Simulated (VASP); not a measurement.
**CuCl: relaxation of cell and atoms with HSE06**

CuCl:

```
Cu Cl
1.0
     3.72296    0.00000    0.00000
    -1.86148    3.22418    0.00000
     0.00000    0.00000    6.19455
Cu Cl
2 2
Direct
  0.33333 0.66667 0.00876
  0.66667 0.33333 0.50876
  0.33333 0.66667 0.37624
  0.66667 0.33333 0.87624
```

```yaml
Program: VASP 6.6.1
Task: relaxation of cell and atoms
Functional: HSE06
Potentials_or_basis: VASP PAW PBE potentials, release 64 (Cu, Cl)
Cutoff: 520 eV
k_mesh: 6 × 6 × 3
Occupations: gaussian, width 0.03 eV
Spin: no spin polarisation
Grid_for_exact_exchange_PRECFOCK: Fast
Screening_parameter: 0.2 1/A
Further_INCAR_settings: ALGO = Normal; EDIFF = 1e-06; IBRION = 2; EDIFFG = -0.01; NSW = 25; ISIF = 3
```

```
Relaxed volume                         : 20.17 Å³/atom
Relaxed cell                           : a = 3.839 Å, b = 3.839 Å, c = 6.322 Å, α = 90.00°, β = 90.00°, γ = 120.00°
Space group after relaxing (to 0.05 Å) : P6_3mc (No. 186)
Energy gained by relaxing              : 21.3 meV/atom
Ionic steps                            : 14
Pressure after relaxing                : 0.0 GPa
Largest force after relaxing           : 0.004 eV/Å
Band gap on the k mesh                 : 2.37 eV, direct
```

Forces on the atoms (eV/Å):
```
Cu   0.000  0.000 -0.004
Cu   0.000  0.000 -0.004
Cl   0.000  0.000  0.004
Cl   0.000  0.000  0.004
```

Step by step:
```csv
step,energy change (eV),largest force (eV/Å),pressure (GPa),volume (Å³)
1,0.0000,0.0124,4.49,74.36
2,-0.0839,0.0082,0.26,80.10
3,-0.0843,0.0083,0.00,80.47
4,-0.0845,0.0152,0.06,80.49
5,-0.0845,0.0352,0.06,80.53
6,-0.0846,0.0288,0.07,80.52
7,-0.0845,0.0216,0.06,80.50
8,-0.0846,0.0239,0.05,80.51
9,-0.0846,0.0266,0.06,80.51
10,-0.0846,0.0272,0.06,80.51
11,-0.0847,0.0252,-0.02,80.63
12,-0.0848,0.0192,-0.14,80.82
13,-0.0850,0.0154,-0.03,80.77
14,-0.0851,0.0035,0.04,80.67
```

Final structure:
```
Cu Cl
1.0
     3.83874    0.00000    0.00000
    -1.91937    3.32444    0.00000
     0.00000    0.00000    6.32154
Cu Cl
2 2
Direct
  0.33333 0.66667 0.00678
  0.66667 0.33333 0.50678
  0.33333 0.66667 0.37822
  0.66667 0.33333 0.87822
```

Levels at points of the mesh, in eV from the valence-band top:
```tsv
k point	band 14	band 15	band 16	band 17	band 18	band 19	band 20	band 21	band 22
(0.00, 0.00, 0.00)	-0.65	-0.65	-0.07	0.00	0.00	2.37	4.71	8.72	8.80
(0.50, 0.00, 0.00)	-1.59	-1.37	-1.35	-0.72	-0.60	5.32	5.85	6.45	7.80
```

Run time: 70 min on 4 MPI ranks on Intel(R) Xeon(R) Platinum 8488C (Sapphire Rapids), on a shared host, peak memory 0.33 GiB a rank.

Caveat: the PAW data sets were made with another functional, which shifts forces and pressure a little. Zero-point motion and thermal expansion aren't in these numbers.
